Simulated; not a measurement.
**Trial structures of KLuS₂**

KLuS₂ was placed in 3 structures, taken from a database of computed structures, borrowed from other compounds or built from prototypes, and relaxed with PBEsol and then r2SCAN+rVV10 in a plane-wave code, symmetry kept. Energies are static, from a final single point; gaps are the least over its mesh and special points. Computed values for non-magnetic cells; some structures come from databases, others from prototypes and may be hypothetical.

| start | ends in | volume (Å³/atom) | energy, r2SCAN+rVV10 (meV/atom) | gap, r2SCAN+rVV10 (eV) | shaken (PBEsol) |
| --- | --- | --- | --- | --- | --- |
| database cell R-3m (4 atoms) | R-3m | 24.30 | 0 | 2.62 | returns (8 atoms) |
| CaCeN2 type (No. 123) | P4/mmm | 23.08 | 435 | 0.62 | falls 42 meV |
| MgZrN2 type (No. 141) | I4_1/amd | 23.83 | 202 | 2.43 | falls 12 meV |

Energies count from the lowest cell; the last column tells what a randomly displaced small cell does when relaxed without symmetry, which tests only the distortions that fit it.

Of the symmetric cells the lowest is the one started from database cell R-3m (4 atoms), which ends in R-3m (No. 166), 202 meV an atom below the next (MgZrN2 type (No. 141)). Other structures, not tried here, could lie lower.

The cells shaken are PBEsol's, whose volumes can differ from those tabled by ten per cent. The falls are PBEsol's, in meV an atom on the shaken cell's own mesh; a cell that falls isn't a minimum, and its place in the table may change once it distorts.

The cells in order of energy (the first three):
- database cell R-3m (4 atoms): R-3m, 24.30 Å³ an atom. K is surrounded by 6 S at 3.14 Å; Lu is surrounded by 6 S at 2.70 Å; S is surrounded by 3 Lu at 2.70 Å and 3 K at 3.14 Å.
- MgZrN2 type (No. 141): I4_1/amd, 23.83 Å³ an atom. K is surrounded by 6 S at 2.87–3.22 Å; Lu is surrounded by 6 S at 2.62–2.87 Å; S is surrounded by 3 Lu at 2.62–2.87 Å and 3 K at 2.87–3.22 Å.
- CaCeN2 type (No. 123): P4/mmm, 23.08 Å³ an atom. K has 6 S at 2.77–2.88 Å; Lu has 6 S at 2.77–2.88 Å; S has 2 K at 2.77 Å and 4 Lu at 2.88 Å; S has 2 Lu at 2.77 Å and 4 K at 2.88 Å.

The lowest symmetric cell:
```xyz
4
Lattice="1.9656 1.1348 7.2620 -1.9656 1.1348 7.2620 0.0000 -2.2697 7.2620" Properties=species:S:1:pos:R:3 pbc="T T T"
K     0.0000    0.0000    0.0000
Lu    0.0000    0.0000   10.8929
S     0.0000    0.0000   16.6984
S     0.0000    0.0000    5.0875
```

The runs are scalar-relativistic, without spin-orbit coupling.

Wall time of the runs with 4 to 8 atoms in the input: r2SCAN+rVV10 single point (3 runs), 6 to 33 s each; PBEsol relaxation (6 runs), 3.6 s to 6 min each; r2SCAN+rVV10 relaxation (3 runs), 13 to 89 s each. They ran on 2 to 4 threads of AMD EPYC 9R45 (Zen 5) or Arm Neoverse V1. Launch command of the longest: `dft run input.yaml --threads 4 --pin off --max-ram 4608MiB --backend cpu --events-out ev --progress --plain --runs-dir out`. The times give a sense of scale, and aren't a controlled comparison. The hosts were shared, and the program was a development build.
